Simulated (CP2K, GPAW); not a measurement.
Ga3Se: energy against volume and a worked fit

```xyz
4
Lattice="4.4325 0.0000 0.0000 0.0000 4.4325 0.0000 0.0000 0.0000 4.4325" Properties=species:S:1:pos:R:3 pbc="T T T"
Se    0.0000    0.0000    0.0000
Ga    2.2162    2.2162    0.0000
Ga    2.2162    0.0000    2.2162
Ga    0.0000    2.2162    2.2162
```

The cell comes from a database or a generator and needn't be the stable form of this composition.

The cell was scaled at fixed shape and fractions and run with CP2K, POTENTIAL_UZH Se GTH-PBE-q6, Ga GTH-PBE-q13; TZVP-MOLOPT-PBE-GTH basis; PBE, k mesh 6 × 6 × 6 on the cell of 4 atoms, fermi-dirac occupations of 0.05 eV, no spin polarisation, no spin-orbit coupling. Energies are those that the program minimises, any entropy of the smearing included. For a metal such a mesh isn't converged to the digits shown.

| V (Å³/atom) | energy over the lowest row (meV/atom) |
| --- | --- |
| 20.4646 | 9.817 |
| 20.9000 | ? |
| 21.3355 | 0.917 |
| 21.7709 | 0.000 |
| 22.2063 | 1.042 |
| 22.6417 | 3.788 |
| 23.0771 | 8.014 |

Task: Fit the third-order Birch-Murnaghan form, give V0, B0 and B′, and predict the energy left open.

Result: With y = (V0/V)^(2/3), E = E0 + (9 V0 B0/16) [(y - 1)³ B′ + (y - 1)² (6 - 4y)]. Least squares through the rows shown give V0 = 21.7470 Å³/atom, E0 = -0.002 meV, B0 = 36.19 GPa (1 eV/Å³ = 160.218 GPa) and B′ = 5.89, with a largest miss of 0.001 meV. At V = 20.9000 the form with these constants gives 4.079 meV; the run gave 4.084 meV an atom. Other set-ups at this level, from all their volumes (Å³/atom, GPa): GPAW, GPAW PAW data sets (gpaw-data 1.2.1): V0 21.305, B0 41.4.

The curve describes a fairly soft solid, and compression costs more than an equal expansion: 9.817 against 8.014 meV/atom at the two ends. This is the usual anharmonicity of cohesion, since Pauli repulsion and the kinetic energy of the confined electrons rise steeply as the atoms approach, while bonding fades more gradually as they separate. The fitted B′ of 5.89 expresses the same asymmetry.

The omitted energy is recovered to within a few thousandths of a meV, but it lies between fitted points, so it tests the smoothness of the curve rather than the accuracy of the elastic constants. The GPAW result is the more telling check, with a smaller volume and a higher bulk modulus. These are largely one discrepancy: compressed to the GPAW volume, the CP2K equation of state would stiffen to nearly the GPAW value. The offset probably reflects differences in basis and core treatment. Uniform scaling probes only the response to hydrostatic pressure, so a positive bulk modulus doesn't establish resistance to shear.

Wall-clock times with 4 atoms in the input: PBE equation of state in GPAW, 91 s on one thread of Arm Neoverse V2. The hosts were shared with other jobs, which can slow a run.
